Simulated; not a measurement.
PtSe2 (Sudovikovite):

```xyz
3
Lattice="3.7240 0.0000 0.0000 -1.8620 3.2251 0.0000 0.0000 0.0000 5.0620" Properties=species:S:1:pos:R:3 pbc="T T T"
Pt    0.0000    0.0000    0.0000
Se    1.8620    1.0750    3.7965
Se    0.0000    2.1501    1.2655
```

| Quantity | Value |
| --- | --- |
| Program | unnamed code |
| Task | relaxation of cell and atoms |
| Functional | PBE0 |
| Potentials or basis | built-in PAW |
| Cutoff | 420 eV (not typed: the program's choice for these potentials) |
| k mesh | 6 × 6 × 4 |
| Occupations | fermi-dirac, width 0.05 eV |
| Spin | no spin polarisation |

At the start: volume 20.27 Å³/atom.

Q: How do energy, volume and symmetry change on relaxing?

A: It ends after 18 steps and the volume is 26.49 Å³/atom (+30.7 %); space group P-3m1 (No. 164, to 0.05 Å).

Step by step:
| step | energy change (eV) | largest force (eV/Å) | volume (Å³) |
| --- | --- | --- | --- |
| 1 | 0.0000 | 0.0497 | 60.80 |
| 2 | -0.0324 | 0.1274 | 65.57 |
| 3 | -0.0607 | 0.0353 | 66.43 |
| 4 | -0.0774 | 0.0144 | 68.15 |
| 5 | -0.0786 | 0.0101 | 69.29 |
| 6 | -0.0788 | 0.0130 | 69.33 |
| 7 | -0.0788 | 0.0063 | 69.35 |
| 8 | -0.0876 | 0.0039 | 69.35 |
| 9 | -0.0927 | 0.0050 | 70.83 |
| 10 | -0.0979 | 0.0321 | 73.49 |
| 11 | -0.0990 | 0.0291 | 75.84 |
| 12 | -0.0990 | 0.0068 | 75.92 |
| 13 | -0.1013 | 0.0078 | 75.92 |
| 14 | -0.1015 | 0.0005 | 76.53 |
| 15 | -0.1016 | 0.0166 | 78.60 |
| 16 | -0.1015 | 0.0045 | 79.15 |
| 17 | -0.1014 | 0.0011 | 79.46 |
| 18 | -0.1021 | 0.0010 | 79.46 |

Final structure:
```
Pt Se
1.0
     3.69375    0.00000    0.00000
    -1.84688    3.19888    0.00000
     0.00000    0.00000    6.72472
Pt Se
1 2
Direct
  0.00000 0.00000 0.00000
  0.66667 0.33333 0.80630
  0.33333 0.66667 0.19370
```

Caveat: the volume moved by over 15 %; the plane-wave basis is chosen anew once the cell has moved, so the energies of steps on either side of that aren't comparable; this functional lacks dispersion, which binds the layers, so the pressure and a relaxed spacing across them are unreliable, and here the layers came unbound; the PAW data sets come from PBE, with cores solved anew for the run's functional, which leaves a small shift of forces and pressure.

Run time: the PBE0 cell relaxation behind this (3 atoms in its input) needed 8.3 min of wall time on one NVIDIA H100 GPU, with 2 threads of AMD EPYC 7R13 (Zen 3). The host was shared, and the program was a development build.
